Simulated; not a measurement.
(100) slab cut from the bulk of MoSe₂, P6_3/mmc (No. 194); the slab's formula is MoSe2:

```yaml
crystal:
  lattice:
    - [3.26933, 0.00000, 0.00000]
    - [0.00000, 13.10920, 0.00000]
    - [0.00000, 0.00000, 24.43775]
  atoms:
    - { symbol: Mo, position: [0.00000, 0.75000, 0.30690] }
    - { symbol: Se, position: [0.00000, 0.37696, 0.30690] }
    - { symbol: Se, position: [0.00000, 0.12304, 0.30690] }
    - { symbol: Mo, position: [0.50000, 0.25000, 0.34552] }
    - { symbol: Se, position: [0.50000, 0.87696, 0.34552] }
    - { symbol: Se, position: [0.50000, 0.62304, 0.34552] }
    - { symbol: Mo, position: [0.50000, 0.75000, 0.42276] }
    - { symbol: Se, position: [0.50000, 0.37696, 0.42276] }
    - { symbol: Se, position: [0.50000, 0.12304, 0.42276] }
    - { symbol: Mo, position: [0.00000, 0.25000, 0.46138] }
    - { symbol: Se, position: [0.00000, 0.87696, 0.46138] }
    - { symbol: Se, position: [0.00000, 0.62304, 0.46138] }
    - { symbol: Mo, position: [0.00000, 0.75000, 0.53862] }
    - { symbol: Se, position: [0.00000, 0.37696, 0.53862] }
    - { symbol: Se, position: [0.00000, 0.12304, 0.53862] }
    - { symbol: Mo, position: [0.50000, 0.25000, 0.57724] }
    - { symbol: Se, position: [0.50000, 0.87696, 0.57724] }
    - { symbol: Se, position: [0.50000, 0.62304, 0.57724] }
    - { symbol: Mo, position: [0.50000, 0.75000, 0.65448] }
    - { symbol: Se, position: [0.50000, 0.37696, 0.65448] }
    - { symbol: Se, position: [0.50000, 0.12304, 0.65448] }
    - { symbol: Mo, position: [0.00000, 0.25000, 0.69310] }
    - { symbol: Se, position: [0.00000, 0.87696, 0.69310] }
    - { symbol: Se, position: [0.00000, 0.62304, 0.69310] }
```

All numbers below come from DFT PBEsol, scalar-relativistic, plane waves, PAW. Settings: cutoff 420 eV, Γ-centred mesh 8×2×1 on the computed 24-atom cell, Gaussian smearing of 0.05 eV; no spin polarisation. A dipole correction removes the field between periodic images along c.

Task: What forces act on the atoms?

Result:
| atom | Fx (eV/Å) | Fy (eV/Å) | Fz (eV/Å) |
| --- | --- | --- | --- |
| Mo1 | 0.000 | 0.000 | 1.543 |
| Se2 | 0.000 | -0.387 | -0.046 |
| Se3 | 0.000 | 0.387 | -0.046 |
| Mo4 | 0.000 | 0.000 | 0.170 |
| Se5 | 0.000 | -0.171 | -0.811 |
| Se6 | 0.000 | 0.171 | -0.811 |
| Mo7 | 0.000 | 0.000 | -0.056 |
| Se8 | 0.000 | 0.018 | -0.110 |
| Se9 | 0.000 | -0.018 | -0.110 |
| Mo10 | 0.000 | 0.000 | 0.272 |
| Se11 | 0.000 | 0.005 | 0.069 |
| Se12 | 0.000 | -0.005 | 0.069 |
| Mo13 | 0.000 | 0.000 | -0.272 |
| Se14 | 0.000 | 0.005 | -0.069 |
| Se15 | 0.000 | -0.005 | -0.069 |
| Mo16 | 0.000 | 0.000 | 0.056 |
| Se17 | 0.000 | 0.018 | 0.110 |
| Se18 | 0.000 | -0.018 | 0.110 |
| Mo19 | 0.000 | 0.000 | -0.170 |
| Se20 | 0.000 | -0.171 | 0.811 |
| Se21 | 0.000 | 0.171 | 0.811 |
| Mo22 | 0.000 | 0.000 | -1.543 |
| Se23 | 0.000 | -0.387 | 0.046 |
| Se24 | 0.000 | 0.387 | 0.046 |

Cost: 1 run of about 12 core-minutes, on Intel Xeon Processor @ 2.50GHz (Skylake/Cascade Lake) (shared hosts).